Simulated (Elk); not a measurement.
## Core levels of N

```
N
1.0
     2.51947    0.00000    0.00000
    -1.25974    2.18193    0.00000
     0.00000    0.00000    2.44600
N
2
Direct
  0.66667 0.33333 0.25000
  0.33333 0.66667 0.75000
```

Atom numbers follow the list: N1, N2.

The cell is the one relaxed in the Materials Project (mp-1061298), not relaxed further here; entries there can be hypothetical.

These are results of DFT, PBE, all-electron APW+lo, Dirac cores, scalar-relativistic bands (Elk 11.2.3 with local patches), not measurements.

The runs use a Γ-centred 13×13×12 k mesh, Fermi–Dirac smearing of 0.0544 eV, R·Kmax = 8 on the mean sphere radius, lmax = 10, no spin polarisation; no run of a second program bears this one out, and levels, gaps and moments can depend on Elk's basis and start.

Levels are Kohn–Sham eigenvalues in eV below the Fermi level. Cores are solved by the Dirac equation on point nuclei, without Breit or QED terms; the bands are scalar-relativistic. These are initial-state values: measured binding energies are usually larger (except deep s levels of the heaviest atoms), while splittings and shifts carry over better.

N1 (sphere radius 1.64 bohr, 5.74 e inside): 1s 379.33

Shifts from these values (positive: deeper below the Fermi level) under changes of the run:

```
               change  N1 1s (eV)
volume scaled by 1.05       -0.08
volume scaled by 0.95       +0.08
```

Time and hardware: 3 timed runs behind this (inputs of 2 atoms) took 33 to 61 s of wall time each, on one thread of Arm Neoverse N1 (where recorded). Some hosts were shared with other jobs, which can slow a run.
